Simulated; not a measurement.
LaS under changes of volume

One of the cells (25.077 Å³/atom); the others are scaled copies at fixed shape and fractional positions:

```
CELL_PARAMETERS angstrom
0.00000 2.92700 2.92700
2.92700 0.00000 2.92700
2.92700 2.92700 0.00000
ATOMIC_POSITIONS crystal
La 0.00000 0.00000 0.00000
S 0.50000 0.50000 0.50000
```

```yaml
Program: an electronic-structure code
Functional: LDA
Potentials_or_basis: all-electron LAPW, scalar-relativistic
Cutoff: 155 eV (chosen from the basis error)
Basis_error_allowed: 0.002 eV/atom
k_mesh: 8 × 8 × 8
Occupations: gaussian, width 0.15 eV
Spin: no spin polarisation
Hubbard_terms: La f U = 8 eV
```

| volume (Å³/atom) | energy over the lowest point (meV/atom) | pressure (GPa) |
| --- | --- | --- |
| 23.572 | 13.68 | 4.4 |
| 24.074 | 3.54 | 2.2 |
| 24.575 | 0.00 | 0.2 |
| 25.077 | 2.37 | -1.6 |
| 25.578 | 10.02 | -3.2 |
| 26.080 | ? | ? |
| 26.581 | 38.96 | -5.9 |

Problem. What does the run at 26.080 Å³/atom give?

Solution. Energy over the lowest point 22.38 meV/atom; pressure -4.6 GPa.

Worked out: A Birch-Murnaghan fit of order 3 (a polynomial in V^(-2/3)) to the other rows has its minimum at 24.61 Å³/atom with B0 = V·E''(V) = 92 GPa and B' = 4.5. It gives 22.39 meV/atom at 26.080 Å³/atom, against the run's 22.38, and -dE/dV = -4.7 GPa, against -4.6.

Energies are extrapolated to zero smearing.

Caveats: U is the effective U less J, on atomic orbitals that reach past the spheres; U without spin polarisation on a metal has little footing.

Run times: 7 timed runs behind this (LDA+U single point; inputs of 2 atoms) needed 3.1 to 3.3 s of wall time each (median 3.2 s), on 2 threads of Arm Neoverse V2. Launch command: `dft run input.yaml --threads 2 --pin off --max-ram 6144MiB --backend cpu --events-out ev --progress --plain --runs-dir out`. The hosts were shared, so the times are rough. The program was a development build.
